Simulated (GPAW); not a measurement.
The system is TiSe2.

```
Se Ti
1.0
     3.53600    0.00000    0.00000
    -1.76800    3.06227    0.00000
     0.00000    0.00000    6.00400
Se Ti
2 1
Direct
  0.66667 0.33333 0.74480
  0.33333 0.66667 0.25520
  0.00000 0.00000 0.00000
```

* Program: GPAW 26.7.0
* Task: relaxation of cell and atoms
* Functional: LDA
* Potentials or basis: the program's PAW data sets (release 1.2.1) made for this functional
* Cutoff: 600 eV
* Basis: pw
* k mesh: 6 × 6 × 3
* Occupations: fermi-dirac, width 0.05 eV
* Spin: no spin polarisation

At the start: pressure -4.8 GPa; volume 21.67 Å³/atom.

Problem. How do energy, volume and symmetry change on relaxing?

Solution. Over 43 steps the energy falls by 22.4 meV/atom and the volume is 19.68 Å³/atom (-9.2 %); space group P-3m1 (No. 164, to 0.05 Å).

Step by step:
```tsv
step	energy change (eV)	largest force (eV/Å)	pressure (GPa)	volume (Å³)
1	0.0000	0.2320	-4.78	65.01
3	-0.0297	0.0051	-3.05	63.82
5	-0.0477	0.3711	0.08	61.69
7	-0.0492	0.4332	1.15	60.75
9	-0.0541	0.3436	0.67	60.86
11	-0.0594	0.2044	-0.06	61.01
13	-0.0619	0.0521	-0.82	61.12
15	-0.0622	0.0155	-1.11	61.10
17	-0.0624	0.0086	-1.05	61.07
19	-0.0627	0.0032	-0.96	61.01
21	-0.0632	0.0191	-0.84	60.93
23	-0.0635	0.0406	-0.67	60.82
25	-0.0640	0.0673	-0.44	60.65
27	-0.0646	0.0920	-0.19	60.43
29	-0.0652	0.1002	0.00	60.19
31	-0.0662	0.0754	0.03	59.94
33	-0.0673	0.0142	-0.11	59.70
35	-0.0677	0.0349	-0.18	59.39
37	-0.0670	0.0105	0.17	58.96
39	-0.0671	0.0118	0.15	58.97
41	-0.0672	0.0141	0.12	59.00
43	-0.0673	0.0159	0.07	59.05
```

Final structure:
```
Se Ti
1.0
     3.43834    0.00000    0.00000
    -1.71917    2.97769    0.00000
     0.00000    0.00000    5.76734
Se Ti
2 1
Cartesian
  1.7192 0.9926 4.2299
  0.0000 1.9851 1.5375
  0.0000 0.0000 0.0000
```

Caveat: the real-space grid changes only in steps as the cell moves.

The LDA cell relaxation behind this (3 atoms in its input) took 7.9 min of wall time on one thread of Arm Neoverse V2. The host was shared with other jobs.
